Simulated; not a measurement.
**CsCdF3: the band gap up the ladder of functionals**

One table from this session's results is given with a row withheld; the runs are named, their logs left out.

The runs shown are made with an electronic-structure code. PAW datasets, plane waves. Computed at 0 K without zero-point motion; spin polarisation is off.

### The structure to begin with

The cell was relaxed beforehand with r2SCAN.

It is cubic, Pm-3m (No. 221); a = 4.476 Å in the conventional setting, 17.94 Å³ an atom. Cs has 12 F at 3.17 Å; Cd has 6 F at 2.24 Å; F has 2 Cd at 2.24 Å and 4 Cs at 3.17 Å.

Structure file:

```
CELL_PARAMETERS angstrom
4.47637 0.00000 0.00000
0.00000 4.47637 0.00000
0.00000 0.00000 4.47637
ATOMIC_POSITIONS crystal
Cs 0.00000 0.00000 0.00000
Cd 0.50000 0.50000 0.50000
F 0.00000 0.50000 0.50000
F 0.50000 0.00000 0.50000
F 0.50000 0.50000 0.00000
```

Set-up of the first run:

Contents of input.yaml:

```yaml
crystal:
  lattice:
    - [4.4763652386, 0.0, 0.0]
    - [0.0, 4.4763652386, 0.0]
    - [0.0, 0.0, 4.4763652386]
  atoms:
    - { symbol: Cs, position: [0.0, 0.0, 0.0] }
    - { symbol: Cd, position: [0.5, 0.5, 0.5] }
    - { symbol: F, position: [0.0, 0.5, 0.5] }
    - { symbol: F, position: [0.5, 0.0, 0.5] }
    - { symbol: F, position: [0.5, 0.5, 0.0] }
kpoints:
  mp_grid: { grid: [6, 6, 6] }
  band_path:
    path:
      - [[0.0, 0.0, 0.0], [1.13804335799e-52, 0.5, -2.249601012292e-69], [0.5, 0.5, -1.792683946446e-34], [0.0, 0.0, 0.0], [0.5, 0.5, 0.5], [1.13804335799e-52, 0.5, -2.249601012292e-69]]
      - [[0.5, 0.5, 0.5], [0.5, 0.5, -1.792683946446e-34]]
    npoints: 10
hamiltonian:
  xc: pbe
scf:
  occupations: { method: fermi_dirac, width: 0.02 }
  n_extra_bands: 5
output:
  forces: true
  stress: true
  eigenvalues: true
  write_density: true
  write_potential: true
  elf: true
  volumetric_format: npy
```

Launch:

```console
$ dft run input.yaml --threads 4 --pin off --max-ram 5529MiB --backend cpu --events-out ev --progress --plain --runs-dir out
```

Steps of the session up to this table: PBE bands along the symmetry lines; r2SCAN at the same geometry; HSE06 at the same geometry; PBE+SOC at the same geometry; Single point with PBE0; LDA at the same geometry; DDH-PBE0; r2SCANh at the same geometry.

One table of the session follows, with a row left open; its other results are not shown here.

```
   level  gap (eV)
     PBE      3.39
  r2SCAN      4.15
   HSE06         ?
 PBE+SOC      3.38
    PBE0      6.16
     LDA      3.08
DDH-PBE0      7.63
 r2SCANh      5.15
```

Estimate the missing values for HSE06.

**Answer.** gap (eV): 5.41. In the column «gap (eV)» it lies between r2SCANh (5.15) and PBE0 (6.16).

Meshes: PBE 6×6×6, r2SCAN 6×6×6, HSE06 4×4×4, PBE+SOC 6×6×6, PBE0 4×4×4, LDA 6×6×6, DDH-PBE0 4×4×4, r2SCANh 4×4×4

In words: LDA gives the least gap, 3.08 eV, and DDH-PBE0 the largest, 7.63 eV. PBE reaches 63 % of the HSE06 value, and r2SCAN 77 %. PBE0 lies 0.75 eV above HSE06, which differs from it by screening the long-range exchange.

Caveats from the session: Warnings in the runs' records: stress exchange threshold loose, stress scf threshold loose.

Time and hardware: 8 timed runs behind this (inputs of 5 atoms) took 0.92 to 36 s of wall time each (median 16 s), on 4 threads of Intel Xeon Platinum 8488C (Sapphire Rapids). Of these: LDA single point, 0.92 s; PBE band structure, 1.6 s; r2SCAN single point, 2 s; PBE0 single point, 27 s; HSE06 single point, 28 s; r2SCANh single point, 33 s. This isn't a like-for-like benchmark. The hosts were shared with other jobs. The program was a development build.
